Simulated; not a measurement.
# LiPt under pressure

Method: DFT PBE, scalar-relativistic, plane waves, PAW. Settings: 420 eV cutoff, 18×18×10 k-mesh, Gaussian smearing of 0.10 eV, no spin polarisation.

Starting point, cell and atoms relaxed:

```xyz
2
Lattice="2.7600 0.0000 0.0000 -1.3800 2.3902 0.0000 0.0000 0.0000 4.2287" Properties=species:S:1:pos:R:3 pbc="T T T"
Li    0.0000    0.0000    2.1143
Pt    1.3800    0.7967    0.0000
```

Cell and atoms are relaxed at each pressure within the symmetry of the start, at zero temperature, so transitions that lower the symmetry aren't seen. The k-mesh given is that at zero pressure and may differ at others. a, b and c are the lengths of the cell vectors above.

Spin–orbit coupling is left out, which can shift energies with elements as heavy as these.

| P (GPa) | V (Å³/atom) | V/V0 | a (Å) | b (Å) | c (Å) |
| --- | --- | --- | --- | --- | --- |
| -2 | 14.23 | 1.020 | 2.772 | 2.772 | 4.277 |
| 0 | 13.95 | 1.000 | 2.760 | 2.760 | 4.229 |
| 2 | 13.70 | 0.982 | 2.749 | 2.749 | 4.185 |
| 5 | 13.37 | 0.959 | 2.735 | 2.735 | 4.128 |
| 10 | 12.90 | 0.925 | 2.714 | 2.714 | 4.043 |
| 20 | 12.15 | 0.871 | 2.681 | 2.681 | 3.904 |
| 40 | 11.11 | 0.797 | 2.634 | 2.634 | 3.698 |

(1) What bulk modulus and pressure derivative fit these points?

(2) Which cell vector or vectors give way most up to 40 GPa?

Answers

(1) A third-order Birch–Murnaghan fit gives B0 = 108 GPa and B0' = 4.2.

(2) c: the changes are a -4.6 %, b -4.6 %, c -12.5 %.

Time and hardware: 7 of the runs behind this (inputs of 2 atoms) took 14 to 46 s of wall time each (median 16 s), on one thread of Arm Neoverse V1 (where recorded). For example: PBE cell relaxation, 46 s. Launch command of the longest: `dft run input.yaml --threads 1 --pin off --max-ram 2560MiB --backend cpu --events-out ev --progress --plain --runs-dir out`. Some hosts were shared, so the times are rough. The program was a development build.
